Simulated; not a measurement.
An input (plane waves, PAW) for LuF3 that has something wrong with it:

```yaml
crystal:
  lattice:
    - [3.867686490581, 0.0, 0.0]
    - [-1.93384324529, 3.349514754717, 0.0]
    - [0.0, 0.0, 4.2688752007]
  atoms:
    - { symbol: F, position: [0.3333333333333, 0.6666666666667, 0.6092394111] }
    - { symbol: F, position: [0.6666666666667, 0.3333333333333, 0.3907605889] }
    - { symbol: F, position: [0.0, 0.0, 0.0] }
    - { symbol: Lu, position: [0.0, 0.0, 0.5] }
basis:
  ecutwfc: "50 eV"
  ecutrho_ratio: 4
kpoints:
  mp_grid: { grid: [8, 8, 6] }
hamiltonian:
  xc: r2scan
scf:
  occupations: { method: gaussian, width: 0.05 }
  max_iter: 50
output:
  forces: true
  stress: true
```

Launched as:
```sh
dft run input.yaml --threads 2 --pin off --max-ram 3072MiB --backend cpu --events-out ev --progress --plain --runs-dir out
```

What the program printed:

```
Warning: basis.ecutwfc = 50 eV is below the records' recommended 500 eV, and the density's cutoff is lower with it unless basis.ecutrho_ratio is high enough to keep the records' density cutoff: compare with a run at a higher cutoff
Warning: basis.ecutrho_ratio = 4 (ecutrho = 200 eV) is below the records' recommended 2000 eV
```

```
SCF iter   1: F=—  HF=-16443.302140 eV  |F-HF|=—  |Δ(HF+E_count)|=         —  Δρ=2.52e0  dr2=2.97e3  dr2_τ=4.34e1  ethr=1.77e-3  ⟨swp⟩=1.0  Hψ=2224  notcnv=0
SCF iter   2: F=—  HF=-13575.995807 eV  |F-HF|=—  |Δ(HF+E_count)|=    2.87e3  Δρ=2.14e-1  dr2=2.73e1  dr2_τ=1.04e0  ethr=1.77e-3  ⟨swp⟩=6.9  Hψ=7845  notcnv=0  defer=8
SCF iter   3: F=—  HF=-13559.350820 eV  |F-HF|=—  |Δ(HF+E_count)|=    1.66e1  Δρ=3.63e-2  dr2=9.05e-1  dr2_τ=1.00e-2  ethr=1.77e-3  ⟨swp⟩=3.8  Hψ=3144  notcnv=0  defer=17
SCF iter   4: F=—  HF=-13558.803146 eV  |F-HF|=—  |Δ(HF+E_count)|=   5.48e-1  Δρ=2.53e-3  dr2=6.01e-3  dr2_τ=2.85e-4  ethr=1.77e-3  ⟨swp⟩=1.9  Hψ=1943  notcnv=0  defer=16
SCF iter   5: F=—  HF=-13558.800528 eV  |F-HF|=—  |Δ(HF+E_count)|=   2.62e-3  Δρ=5.19e-4  dr2=2.53e-4  dr2_τ=3.74e-6  ethr=1.31e-5  ⟨swp⟩=3.0  Hψ=2597  notcnv=0  defer=18
SCF iter   6: F=—  HF=-13558.800383 eV  |F-HF|=—  |Δ(HF+E_count)|=   1.44e-4  Δρ=3.92e-5  dr2=1.36e-6  dr2_τ=8.19e-9  ethr=5.49e-7  ⟨swp⟩=2.2  Hψ=2125  notcnv=0  defer=17
SCF iter   7: F=—  HF=-13558.800391 eV  |F-HF|=—  |Δ(HF+E_count)|=   7.63e-6  Δρ=4.05e-6  dr2=1.60e-8  dr2_τ=2.12e-10  ethr=2.17e-10  ⟨swp⟩=6.3  Hψ=5755  notcnv=0
SCF iter   8: F=-13558.800391 eV  HF=-13558.800391 eV  |F-HF|=2.24e-10  |Δ(HF+E_count)|=   7.92e-9  Δρ=5.86e-7  dr2=3.41e-10  dr2_τ=2.20e-12  ethr=3.47e-11  ⟨swp⟩=2.7  Hψ=4434  notcnv=0
```

```
SCF 1 converged in 8 iterations: F = -13558.800391 eV  dr2 = 3.41e-10
SCF converged after 8 iterations
Free energy (F): -13558.800391 eV
E sigma→0 (E₀):  -13558.799751 eV
Entropy (-TS):   -0.001280 eV (-0.320 meV/atom)
Fermi energy:    28.633849 eV
--- Forces (eV/Å), atoms counted from 1 ---
  atom   1  F      0.00000000     0.00000000     8.29138815
  atom   2  F      0.00000000     0.00000000    -8.29138815
  atom   3  F      0.00000000     0.00000000     0.00000000
  atom   4  Lu     0.00000000     0.00000000     0.00000000
--- Stress (GPa, compression-positive) ---
    -6707.242070       0.000000       0.000000
        0.000000   -6707.242070       0.000000
        0.000000       0.000000   -6320.360074
  P = ⅓ Tr σ = -6578.2814 GPa (-65782.814 kbar)
```

Question: What is wrong with it?

Answer: A cutoff far too low. Against the sound input: basis.ecutwfc: 500 → "50 eV" (the cap on iterations is only a precaution).

The run converged all the same; its pressure of -6578 GPa shows the fault against the sound run's. Its energy lies 905700 meV/atom from the sound one. Cost: 0.9 s on 2 threads of Intel(R) Xeon(R) 6975P-C (Granite Rapids), with other jobs on the host, peak memory 0.28 GiB. The run before the change (r²SCAN, 500 eV, 8×8×6 mesh) gave:

```tsv
run	P (GPa)	gap on the mesh (eV)	cell moment (μB)	largest force component (eV/Å)
sound	-0.1	7.28	–	0.001
spoiled	-6578.3	metal	–	8.291
```

The chain of runs began from a structure of the Materials Project database, expanded in volume; all values here are this work's own. Such entries can be computed or ordered models and not known phases.

Of that run: Kohn–Sham gaps of semilocal functionals lie under measured ones, often by a third or more.
